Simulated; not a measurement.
**CuRhO$_{2}$: pressure against volume, fitted**

```xyz
4
Lattice="1.5375 0.8877 5.7217 -1.5375 0.8877 5.7217 0.0000 -1.7754 5.7217" Properties=species:S:1:pos:R:3 pbc="T T T"
Cu    0.0000    0.0000    0.0000
Rh    0.0000    0.0000    8.5825
O     0.0000    0.0000    1.9053
O     0.0000    0.0000   15.2597
```

Atoms are numbered in the order listed.

The geometry is COD entry 1008162, unchecked; take it as a test cell.

The calculation used an electronic-structure code, DFT, PBEsol, all-electron LAPW, scalar-relativistic.

Sampling and basis: a Γ-centred 14×14×14 k mesh, Fermi–Dirac smearing of 0.05 eV, basis error target 1 meV/atom, no spin polarisation.

The cell is scaled evenly. Fractional coordinates are held (clamped ions).

```csv
V (Å³/atom),P (GPa)
11.011,12.36
11.479,2.58
11.596,0.47
11.713,-1.52
11.831,-3.39
11.948,-5.16
12.182,-8.41
12.416,-11.29
```

Question: Fit a third-order Birch–Murnaghan curve to the pressures.

Answer: P = (3B0/2)(y^(7/2) − y^(5/2))[1 + (3/4)(B0′ − 4)(y − 1)] with y = (V0/V)^(2/3) fits within 0.01 GPa for V0 = 11.623 Å³/atom, B0 = 200.4 GPa and B0′ = 4.79.

Question: Predict the pressure at the withheld volume, 11.245 Å³/atom.

Answer: There y = 1.0223, so the fit gives 7.18 GPa; the run gave 7.18 GPa.

Timing: 9 timed runs behind this (inputs of 4 atoms) needed 4.2 to 6.8 min of wall time each (median 5.4 min), on one thread of Arm Neoverse V1 or Arm Neoverse V2. Launch command: `dft run input.yaml --threads 1 --pin off --max-ram 4096MiB --backend cpu --events-out ev --progress --plain --runs-dir out`. The hosts were shared, and the program was a development build.
